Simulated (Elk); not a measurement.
# Ti L2,3-edge absorption of TiGa

```xyz
2
Lattice="2.7960 0.0000 0.0000 0.0000 2.7960 0.0000 0.0000 0.0000 3.9529" Properties=species:S:1:pos:R:3 pbc="T T T"
Ti    1.3980    1.3980    1.9764
Ga    0.0000    0.0000    0.0000
```

Atom numbers follow the list: Ti1, Ga2.

Structure from Materials Project entry mp-2767 (possibly hypothetical), not relaxed further.

Spin polarisation is left out, and whether a magnetic state lies lower isn't shown here.

Computed with DFT, PBE, all-electron APW+lo, Dirac cores, scalar-relativistic bands with second-variational spin-orbit coupling (Elk 11.2.3 with local patches).

Numerical set-up: a Γ-centred 10×10×7 k mesh, Fermi–Dirac smearing of 0.272 eV, R·Kmax = 8 on the mean sphere radius, lmax = 10, no spin polarisation; no run of a second program bears this one out, and levels, gaps and moments can depend on Elk's basis and start; second-variational spin–orbit splittings of p shells run somewhat low.

The Ti 2p shell is put among the bands by a local orbital, and Im ε is summed over dipole transitions between independent particles: no core hole and no many-body shifts, Lorentzian width 0.27 eV, then smoothed by a Gaussian of σ = 0.45 eV. The mean is that of the xx, yy and zz components. Energies count from the threshold (the core level to the lowest empty state), 436 eV on the Kohn–Sham scale; measured edges lie higher. Transitions from the deeper spin–orbit partner start 5.7 eV higher, and overlap the range shown. Heights depend on the basis, and the smearing of the occupations adds weight just under the threshold. Peak positions grow less certain, by 1 to 2 eV, past some 12 eV over an onset, and fine ripples come from the finite k mesh.

Intensity scaled to 100 at the maximum of the mean:

```csv
E − threshold (eV),mean,E ∥ x,E ∥ y,E ∥ z
-1.4,5,5,5,5
-0.6,14,14,14,14
0.2,34,32,32,38
1.1,72,68,68,79
1.9,100,99,99,103
2.7,75,77,77,72
3.5,61,62,62,58
4.4,44,44,44,44
5.2,30,29,29,32
6.0,40,39,39,42
6.8,60,59,59,61
7.7,69,69,69,70
8.5,54,54,54,53
9.3,44,45,45,43
10.1,32,33,33,32
11.0,23,23,23,22
11.8,21,21,21,20
12.6,21,22,22,20
13.4,21,21,21,22
14.3,21,21,21,22
15.1,21,21,21,20
15.9,20,21,21,20
16.7,18,18,18,17
17.6,15,15,15,15
```

(1) List the distinct peaks of the mean spectrum (prominence of 5 units or more within this range), on the full energy grid.

Results:

(1) 1.9 eV (100), 7.5 eV (70).

Timing: the Elk run behind this (2 atoms in its input) needed 3.9 min (wall time) on one thread (processor not recorded). Launch command: `OMP_NUM_THREADS=1 elk`.
